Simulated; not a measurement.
Run on LaC$_{2}$: DFT, PBEsol, all-electron LAPW, scalar-relativistic.

The cell is Materials Project entry mp-2367, used as a structure alone.

Command: `dft run input.yaml --threads 1 --pin off --max-ram 3072MiB --backend cpu --events-out ev --progress --plain --runs-dir out` It took 2.2 min on 1 thread of Arm Neoverse V1, with other jobs on the host, peak memory 1.1 GiB.

```yaml
crystal:
  lattice:
    - [-1.9751994765, 1.9751994765, 3.2849597907]
    - [1.9751994765, -1.9751994765, 3.2849597907]
    - [1.9751994765, 1.9751994765, -3.2849597907]
  atoms:
    - { symbol: La, position: [0.0, 0.0, 0.0] }
    - { symbol: C, position: [0.40186144, 0.40186144, 0.0] }
    - { symbol: C, position: [0.59813856, 0.59813856, 0.0] }
kpoints:
  mp_grid: { grid: [10, 10, 10] }
scf:
  occupations: { method: fermi_dirac, width: 0.05 }
hamiltonian:
  xc: pbesol
  pseudopotentials: { kind: all_electron, lapw: { basis_error: 0.001 } }
output:
  forces: true
  stress: true
  eigenvalues: true
  populations: true
```

Output:

```
La: projections on atomic orbitals take those of the free atom 1s2 2s2 2p6 3s2 3p6 3d10 4s2 4p6 4d10 4f0 5s2 5p6 5d1 6s2, of charge +0.00 (hamiltonian.pseudopotentials.projection_atoms)
C: projections on atomic orbitals take those of the free atom 1s2 2s2 2p2, of charge +0.00 (hamiltonian.pseudopotentials.projection_atoms)
LAPW: plane waves up to 12.949 Å⁻¹, error target 1.0e-3 eV per atom; small_component_spin mean_spin; C in spheres of 0.645 Å, 6 of its electrons in bands, Dirac shells []; La in spheres of 0.946 Å, 39 of its electrons in bands, Dirac shells [] (how accurate: hamiltonian.pseudopotentials.lapw.basis_error, Limitations)
Engine: dft
Pseudopotentials: kind: all_electron
Pseudopotential: La, LAPW, valence charge 39, lapw/all_electron/scalar/gaussian/La, Koelling and Harmon's equation, gaussian nucleus
Pseudopotential: C, LAPW, valence charge 6, lapw/all_electron/scalar/gaussian/C, Koelling and Harmon's equation, gaussian nucleus
Functional definition: PBEsol
  exchange = pbesol_x
  correlation = pbesol_c
Crystal: 3 atoms, lattice volume = 51.264 Å³
Basis set: ecut = 638.8184365122305 eV, 1881 PW (Γ), exchange–correlation at level 2
Bands: 31, of which v1, the nominal top of the filled ones, is band 26 counted from 1 (25 counted from 0)
Symmetry: 16 space group operations
Space group: I4/mmm (ITA 139), of the structure as read, at distance tolerance 3.7e-5 Å
k-points: 102 of 1000
Non-local potential: La, projectors of the file, none
Non-local potential: C, projectors of the file, none
Initial density: superposition of atomic densities (chi_scale 0.1, normalization cell, long waves kept (reshape's long-wave potential 0.00 eV rms))
Initial wavefunctions: plane waves of lowest kinetic energy (no species holds an atomic orbital)
Functional: x = pbesol(κ = 0.804, μ = 0.12345679012345678), c = pbesol(β = 0.046)
iter 1 solved again at ethr=1.52e-2 eV; its pass at ethr=1.00e-1 eV (dr2=7.74e0 eV) is discarded
SCF iter   1: F=—  HF=-233087.618094 eV  |F-HF|=—  |Δ(HF+E_count)|=         —  Δρ=1.00e-1  dr2=7.80e0  ethr=1.52e-2  ⟨swp⟩=2.2  Hψ=20342  notcnv=0
preconditioner: auto → Kerker (q_TF=auto, 2.726 Å⁻¹)  [metal: Δε(μ)=0.054 eV  Ē_g=12.650 eV  σ=0.050 eV  W_gap=0.26  n_scr=14 (ndim 8)  ℏωp=21.4 eV  f_vac=0.000  D(μ)=1.01/eV (n_scr^D=8)]
SCF iter   2: F=—  HF=-233085.644497 eV  |F-HF|=—  |Δ(HF+E_count)|=    1.97e0  Δρ=5.09e-2  dr2=2.07e0  ethr=1.52e-2  ⟨swp⟩=3.0  Hψ=9448  notcnv=0
iter 3 solved again at ethr=1.71e-4 eV; its pass at ethr=4.05e-3 eV (dr2=8.70e-2 eV) is discarded
SCF iter   3: F=—  HF=-233085.022831 eV  |F-HF|=—  |Δ(HF+E_count)|=   6.22e-1  Δρ=1.28e-2  dr2=8.71e-2  ethr=1.71e-4  ⟨swp⟩=2.1  Hψ=16769  notcnv=0  defer=6
SCF iter   4: F=—  HF=-233085.009318 eV  |F-HF|=—  |Δ(HF+E_count)|=         —  Δρ=3.28e-3  dr2=7.11e-3  ethr=1.71e-4  ⟨swp⟩=3.0  Hψ=9686  notcnv=0
the basis was enlarged: its passes take 195.9 KiB over the memory plan, 1 of 1 planned eigensolver slots
SCF iter   5: F=—  HF=-233085.009500 eV  |F-HF|=—  |Δ(HF+E_count)|=   1.82e-4  Δρ=1.12e-3  dr2=7.17e-4  ethr=1.39e-5  ⟨swp⟩=3.0  Hψ=9898  notcnv=0
SCF iter   6: F=—  HF=-233085.009330 eV  |F-HF|=—  |Δ(HF+E_count)|=   1.70e-4  Δρ=5.05e-4  dr2=2.14e-4  ethr=1.41e-6  ⟨swp⟩=3.1  Hψ=9647  notcnv=0
SCF iter   7: F=—  HF=-233085.009297 eV  |F-HF|=—  |Δ(HF+E_count)|=   3.28e-5  Δρ=1.59e-4  dr2=1.55e-5  ethr=4.19e-7  ⟨swp⟩=3.0  Hψ=9493  notcnv=0
SCF iter   8: F=—  HF=-233085.009300 eV  |F-HF|=—  |Δ(HF+E_count)|=   3.22e-6  Δρ=4.25e-5  dr2=9.38e-7  ethr=3.03e-8  ⟨swp⟩=3.0  Hψ=9245  notcnv=0
SCF iter   9: F=-233085.009300 eV  HF=-233085.009300 eV  |F-HF|=6.84e-9  |Δ(HF+E_count)|=   7.19e-9  Δρ=6.64e-6  dr2=1.45e-8  ethr=1.84e-9  ⟨swp⟩=3.0  Hψ=9686  notcnv=0
SCF 1 converged in 9 iterations: F = -233085.009300 eV  dr2 = 1.45e-8
SCF converged after 9 iterations
Free energy (F): -233085.009300 eV
Harris-Foulkes:  -233085.009300 eV  (|F-HF|=6.84e-9)
Internal energy: -233084.999244 eV  (E = F + TS)
E sigma→0 (E₀):  -233085.004272 eV
Entropy (-TS):   -0.010056 eV (-3.352 meV/atom)
Fermi energy:    12.462553 eV
--- Per-component energies (eV) ---
  E_band       = -11418.205379
  E_kinetic    = 248769.176133
  E_xc         = -5743.774592
  E_electrostatic = -476110.400786  (all electrons and nuclei)
  E_smearing   = -0.010056  (= −TS)
  E_closure    = 0.000000  (closes the sum)
  E_atoms      = -233060.027384  (free atoms, spherical and without spin; not in F)
  Σ components = -233085.009300   (vs F -233085.009300, Δ=0.00e0)
  Basis errors (estimates in eV, not in F): energy 6.2e-4 per atom: plane waves 5.7e-4 (3.6e-4 summed), levels above the bands 1.5e-22, relativity 5.8e-8, radial functions 4.8e-5, core shells 3.2e-7; eigenvalues (radial functions only) 2.3e-6; not estimated: angular momenta, meshes, grids; target (lapw.basis_error) 1.0e-3; muffin-tin radii C 0.645 Å, La 0.946 Å
--- Forces (eV/Å), atoms counted from 1 ---
  atom   1  La     0.00000000    -0.00000000     0.00000000
  atom   2  C     -0.00000000     0.00000000    -0.33946334
  atom   3  C     -0.00000000     0.00000000     0.33946334
  max |Σ_I F_I| component: 5.20e-18 eV/Å
--- Stress (GPa, compression-positive) ---
       -3.372262       0.000000       0.000000
        0.000000      -3.372262      -0.000000
        0.000000      -0.000000      -1.551379
  P = ⅓ Tr σ = -2.7653 GPa (-27.653 kbar)
--- Band table (eV; the first three rows and the last of 102) ---
  k-point 0: bands = ["-800.9759", "-800.9692", "-800.9437", "-800.9437", "-800.9251", "-251.4432", "-251.4146", "-246.3314", "-180.0445", "-180.0445", "-179.9679", "-84.2104", "-84.2007", "-84.1522", "-84.1522", "-84.1265", "-19.9895", "-3.5089", "-3.5089", "-3.3782", "-2.2429", "7.5849", "7.6861", "9.2668", "9.2668", "12.3772", "12.3772", "13.0183", "14.3436", "14.9516", "15.0127"]
  k-point 1: bands = ["-800.9759", "-800.9692", "-800.9437", "-800.9437", "-800.9251", "-251.4432", "-251.4146", "-246.3314", "-180.0445", "-180.0445", "-179.9679", "-84.2104", "-84.2007", "-84.1522", "-84.1522", "-84.1265", "-19.9783", "-3.8140", "-3.5534", "-3.3986", "-1.8858", "7.5053", "7.7008", "8.8016", "9.2214", "12.0390", "12.7794", "13.3756", "14.5101", "14.9125", "14.9871"]
  k-point 2: bands = ["-800.9759", "-800.9692", "-800.9437", "-800.9437", "-800.9251", "-251.4432", "-251.4146", "-246.3314", "-180.0445", "-180.0445", "-179.9679", "-84.2104", "-84.2007", "-84.1522", "-84.1522", "-84.1265", "-19.9492", "-4.2027", "-3.6683", "-3.4526", "-1.4753", "7.3827", "7.6043", "8.4403", "9.1778", "11.3842", "13.6931", "14.1054", "14.7444", "14.7732", "14.9449"]
  k-point 101: bands = ["-800.9759", "-800.9692", "-800.9437", "-800.9437", "-800.9251", "-251.4432", "-251.4146", "-246.3314", "-180.0445", "-180.0445", "-179.9679", "-84.2104", "-84.2007", "-84.1522", "-84.1522", "-84.1265", "-19.9288", "-4.0930", "-3.6681", "-3.6681", "-2.1558", "7.0853", "9.0821", "9.0821", "9.7826", "11.7471", "14.7323", "14.7598", "14.7917", "14.7917", "14.8177"]
--- Löwdin populations: 3 sites ---
  site symbol       q [e]
     0     La     56.3219
     1      C      6.3096
     2      C      6.3096
  spilling = 0.000854 (of n_electrons = 69.000000)
```

populations.tsv:

```
# site	symbol	l	j	q
# orbitals = lowdin
# n_electrons = 69.000000
# spilling = 0.000854
# projection_atom_La: 1s2 2s2 2p6 3s2 3p6 3d10 4s2 4p6 4d10 4f0 5s2 5p6 5d1 6s2
# projection_atom_C: 1s2 2s2 2p2
0	La	0_1S	-	1.999999
0	La	0_2S	-	1.999979
0	La	0_3S	-	1.999714
0	La	0_4S	-	1.996767
0	La	0_5S	-	1.949012
0	La	0_6S	-	0.367273
0	La	1_2P	-	6.000000
0	La	1_3P	-	5.999994
0	La	1_4P	-	5.999698
0	La	1_5P	-	5.961915
0	La	2_3D	-	9.999999
0	La	2_4D	-	9.999831
0	La	2_5D	-	1.842880
0	La	3_4F	-	0.204860
1	C	0_1S	-	1.990926
1	C	0_2S	-	1.225266
1	C	1_2P	-	3.093375
2	C	0_1S	-	1.990926
2	C	0_2S	-	1.225266
2	C	1_2P	-	3.093375
```

Next run (one bond, the shortest of the undistorted cell, set to 1.444 Å), as changes to the input before:

```diff
-    - { symbol: C, position: [0.40186144, 0.40186144, 0.0] }
-    - { symbol: C, position: [0.59813856, 0.59813856, 0.0] }
+    - { symbol: C, position: [0.3900848128, 0.3900848128, 0.0] }
+    - { symbol: C, position: [0.6099151872, 0.6099151872, 0.0] }
 kpoints:
```

Results part of the output:

```
SCF 1 converged in 9 iterations: F = -233084.512371 eV  dr2 = 3.46e-9
the search or the solves at the SCF's close seem to have found levels that the self-consistency loop had missed (the run counts 1). By its estimate they hold under 1e-12 electrons; where the run keeps them, the occupations were computed again with them
SCF converged after 9 iterations
Free energy (F): -233084.512371 eV
Harris-Foulkes:  -233084.512371 eV  (|F-HF|=2.15e-9)
Internal energy: -233084.504243 eV  (E = F + TS)
E sigma→0 (E₀):  -233084.508307 eV
Entropy (-TS):   -0.008128 eV (-2.709 meV/atom)
Fermi energy:    12.194252 eV
--- Per-component energies (eV) ---
  E_band       = -3404.646207
  E_kinetic    = 248761.893717
  E_xc         = -5741.823781
  E_electrostatic = -476104.574179  (all electrons and nuclei)
  E_smearing   = -0.008128  (= −TS)
  E_closure    = 0.000000  (closes the sum)
  E_atoms      = -233060.027384  (free atoms, spherical and without spin; not in F)
  Σ components = -233084.512371   (vs F -233084.512371, Δ=0.00e0)
  Basis errors (estimates in eV, not in F): energy 6.0e-4 per atom: plane waves 5.7e-4 (3.6e-4 summed), levels above the bands 4.8e-25, relativity 2.4e-8, radial functions 2.9e-5, core shells 4.9e-7; eigenvalues (radial functions only) 1.8e-6; not estimated: angular momenta, meshes, grids; target (lapw.basis_error) 1.0e-3; muffin-tin radii C 0.722 Å, La 1.034 Å
--- Forces (eV/Å), atoms counted from 1 ---
  atom   1  La     0.00000000     0.00000000    -0.00000000
  atom   2  C      0.00000000    -0.00000000     5.73962990
  atom   3  C      0.00000000    -0.00000000    -5.73962990
  max |Σ_I F_I| component: 1.78e-15 eV/Å
--- Stress (GPa, compression-positive) ---
       -3.401858       0.000000       0.000000
        0.000000      -3.401858       0.000000
        0.000000       0.000000     -22.918551
  P = ⅓ Tr σ = -9.9074 GPa (-99.074 kbar)
--- Band table (eV; the first three rows and the last of 102) ---
  k-point 0: bands = ["-252.0663", "-252.0590", "-246.1758", "-179.8929", "-179.8929", "-179.8066", "-84.0627", "-84.0497", "-83.9989", "-83.9989", "-83.9666", "-19.8702", "-3.3800", "-3.3800", "-3.3366", "-1.3294", "7.1778", "7.7533", "9.9005", "9.9005", "11.8773", "11.8773", "13.1413", "14.4546", "15.0900"]
  k-point 1: bands = ["-252.0663", "-252.0590", "-246.1758", "-179.8929", "-179.8929", "-179.8066", "-84.0627", "-84.0497", "-83.9989", "-83.9989", "-83.9666", "-19.8590", "-3.6058", "-3.4240", "-3.3597", "-1.0418", "7.1039", "7.8036", "9.3223", "9.8422", "11.5781", "12.2774", "13.5098", "14.6086", "15.0461"]
  k-point 2: bands = ["-252.0663", "-252.0590", "-246.1758", "-179.8929", "-179.8929", "-179.8066", "-84.0627", "-84.0497", "-83.9989", "-83.9989", "-83.9666", "-19.8297", "-3.9523", "-3.5373", "-3.4208", "-0.6502", "6.9920", "7.8670", "8.7068", "9.7849", "10.9689", "13.2418", "14.2477", "14.8498", "14.9059"]
  k-point 101: bands = ["-252.0663", "-252.0590", "-246.1758", "-179.8929", "-179.8929", "-179.8066", "-84.0627", "-84.0497", "-83.9989", "-83.9989", "-83.9666", "-19.8066", "-4.1112", "-3.5475", "-3.5475", "-1.1778", "6.7559", "9.6078", "9.6078", "9.9317", "11.8355", "14.7993", "14.8883", "14.9143", "14.9143"]
--- Löwdin populations: 3 sites ---
  site symbol       q [e]
     0     La     56.3173
     1      C      6.3183
     2      C      6.3183
  spilling = 0.000666 (of n_electrons = 69.000000)
```

Next run (one bond, the shortest of the undistorted cell, set to 1.096 Å), as changes to the input before:

```diff
-    - { symbol: C, position: [0.3900848128, 0.3900848128, 0.0] }
-    - { symbol: C, position: [0.6099151872, 0.6099151872, 0.0] }
+    - { symbol: C, position: [0.416582224, 0.416582224, 0.0] }
+    - { symbol: C, position: [0.583417776, 0.583417776, 0.0] }
 kpoints:
```

Command: `dft run input.yaml --threads 1 --pin off --max-ram 3072MiB --backend cpu --events-out ev --progress --plain --runs-dir out` It took 4 min on 1 thread of Arm Neoverse V1 (shared host), peak memory 1.7 GiB.

Results part of the output:

```
SCF 1 converged in 9 iterations: F = -233083.186366 eV  dr2 = 9.44e-8
SCF converged after 9 iterations
Free energy (F): -233083.186366 eV
Harris-Foulkes:  -233083.186366 eV  (|F-HF|=7.86e-9)
Internal energy: -233083.175466 eV  (E = F + TS)
E sigma→0 (E₀):  -233083.180916 eV
Entropy (-TS):   -0.010900 eV (-3.633 meV/atom)
Fermi energy:    12.693587 eV
--- Per-component energies (eV) ---
  E_band       = -20585.561185
  E_kinetic    = 248789.561634
  E_xc         = -5747.684424
  E_electrostatic = -476125.052675  (all electrons and nuclei)
  E_smearing   = -0.010900  (= −TS)
  E_closure    = 0.000000  (closes the sum)
  E_atoms      = -233060.027384  (free atoms, spherical and without spin; not in F)
  Σ components = -233083.186366   (vs F -233083.186366, Δ=0.00e0)
  Basis errors (estimates in eV, not in F): energy 6.2e-4 per atom: plane waves 5.7e-4 (3.7e-4 summed), levels above the bands 1.2e-20, relativity 2.3e-7, radial functions 4.2e-5, core shells 1.6e-11; eigenvalues (radial functions only) 2.2e-6; not estimated: angular momenta, meshes, grids; target (lapw.basis_error) 1.0e-3; muffin-tin radii C 0.548 Å, La 0.816 Å
--- Forces (eV/Å), atoms counted from 1 ---
  atom   1  La    -0.00000000     0.00000000    -0.00000000
  atom   2  C      0.00000000     0.00000000   -22.47704880
  atom   3  C     -0.00000000     0.00000000    22.47704880
  max |Σ_I F_I| component: 3.04e-18 eV/Å
--- Stress (GPa, compression-positive) ---
       -3.674080       0.000000       0.000000
        0.000000      -3.674080       0.000000
        0.000000       0.000000      69.063214
  P = ⅓ Tr σ = 20.5717 GPa (205.717 kbar)
--- Band table (eV; the first three rows and the last of 102) ---
  k-point 0: bands = ["-1298.0645", "-1094.0862", "-1094.0862", "-1094.0507", "-801.1615", "-801.1571", "-801.1400", "-801.1400", "-801.1277", "-250.4504", "-250.2928", "-246.5225", "-180.2278", "-180.2278", "-180.1744", "-84.3868", "-84.3841", "-84.3461", "-84.3461", "-84.3304", "-20.1571", "-3.6804", "-3.6804", "-3.4987", "-3.3025", "7.5864", "8.1543", "8.2740", "8.2740", "12.8653", "12.9491", "12.9491", "14.1911", "14.7717", "14.8384", "14.8384"]
  k-point 1: bands = ["-1298.0645", "-1094.0862", "-1094.0862", "-1094.0507", "-801.1615", "-801.1571", "-801.1400", "-801.1400", "-801.1277", "-250.4504", "-250.2928", "-246.5225", "-180.2278", "-180.2278", "-180.1744", "-84.3868", "-84.3841", "-84.3461", "-84.3461", "-84.3304", "-20.1460", "-4.1736", "-3.7256", "-3.5162", "-2.7676", "7.4009", "8.0663", "8.1211", "8.2453", "12.5486", "13.2068", "13.3383", "14.3850", "14.7393", "14.8173", "14.8386"]
  k-point 2: bands = ["-1298.0645", "-1094.0862", "-1094.0862", "-1094.0507", "-801.1615", "-801.1571", "-801.1400", "-801.1400", "-801.1277", "-250.4504", "-250.2928", "-246.5225", "-180.2278", "-180.2278", "-180.1744", "-84.3868", "-84.3841", "-84.3461", "-84.3461", "-84.3304", "-20.1171", "-4.5957", "-3.8421", "-3.5627", "-2.3456", "6.9664", "7.9296", "8.2218", "8.2306", "11.8402", "13.9262", "14.0749", "14.6054", "14.6078", "14.7281", "14.9310"]
  k-point 101: bands = ["-1298.0645", "-1094.0862", "-1094.0862", "-1094.0507", "-801.1615", "-801.1571", "-801.1400", "-801.1400", "-801.1277", "-250.4504", "-250.2928", "-246.5225", "-180.2278", "-180.2278", "-180.1744", "-84.3868", "-84.3841", "-84.3461", "-84.3461", "-84.3304", "-20.0995", "-4.1462", "-3.8312", "-3.8312", "-3.2593", "7.5573", "8.1881", "8.1881", "9.4987", "11.6277", "14.5898", "14.6035", "14.6201", "14.6201", "14.6424", "14.9559"]
--- Löwdin populations: 3 sites ---
  site symbol       q [e]
     0     La     56.3357
     1      C      6.2907
     2      C      6.2907
  spilling = 0.001201 (of n_electrons = 69.000000)
```

Spin–orbit coupling is left out, which matters for the heavy atoms.
